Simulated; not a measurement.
Theory: DFT PBE, scalar-relativistic, plane waves, PAW. All cells share a 420 eV cutoff and Γ-centred k meshes spaced at most about 0.3 Å⁻¹ (2π included). No spin polarisation.

These are static total energies at zero pressure.

Compare these two cells of P4Ru, each relaxed at this level.

A.

```xyz
15
Lattice="4.7448 0.0000 0.0000 -1.3047 7.0821 0.0000 -0.0489 -2.7958 7.0456" Properties=species:S:1:pos:R:3 pbc="T T T"
P     2.3179    0.0894    6.3436
P     1.0734    4.1969    0.7020
P     0.5892   -1.0493    5.5348
P     2.8020    5.3356    1.5108
P     0.7100    1.7668    3.1810
P     2.6812    2.5194    3.8646
P     2.9953   -0.6118    3.0830
P     0.3960    4.8981    3.9626
P     0.0089    2.5374    6.1676
P     3.3823    1.7489    0.8780
P     1.6238    0.5492    1.6283
P     1.7674    3.7371    5.4173
Ru    0.0000    0.0000    0.0000
Ru    3.9470    0.7669    4.7300
Ru   -0.5558    3.5194    2.3156
```

B.

```xyz
10
Lattice="4.7125 0.0000 0.0000 0.0000 4.7050 0.0000 -1.1740 0.0000 7.0570" Properties=species:S:1:pos:R:3 pbc="T T T"
P     3.4105    3.8039    1.7755
P     0.7150    1.4514    1.7530
P     0.1280    0.9011    5.2815
P     2.8236    3.2536    5.3040
P     1.8575    1.6450    6.4326
P     1.0942    3.9976    4.1529
P     1.6811    3.0600    0.6244
P     2.4444    0.7075    2.9041
Ru   -0.5870    2.3525    3.5285
Ru    0.0000    0.0000    0.0000
```

Problem. Which would you expect to be lower, and how large is the difference?

Solution. A is lower, by 17 meV/atom. A has space group P-1 (No. 2), 15.8 Å³/atom and a gap of 1.15 eV on its mesh; B has space group P2_1/c (No. 14), 15.6 Å³/atom and a gap of 0.76 eV. A and B both hold P–P nets. In A, around P on its first site lie 3 P at 2.20–2.32 Å and 1 Ru at 2.39 Å; P on its second site is surrounded by 2 P at 2.22–2.23 Å and 2 Ru at 2.40–2.42 Å; around Ru on a site of symmetry -1 lie 6 P at 2.36–2.40 Å; 5 more sites not described. In B, P on its first site is surrounded by 2 P at 2.19–2.21 Å and 2 Ru at 2.38–2.39 Å; P on its second site is surrounded by 3 P at 2.19–2.32 Å and 1 Ru at 2.43 Å; Ru is surrounded by 6 P at 2.38–2.43 Å. Origin: A and B, each reached from a Materials Project cell.

Kohn–Sham gaps at this level usually fall short of measured ones.
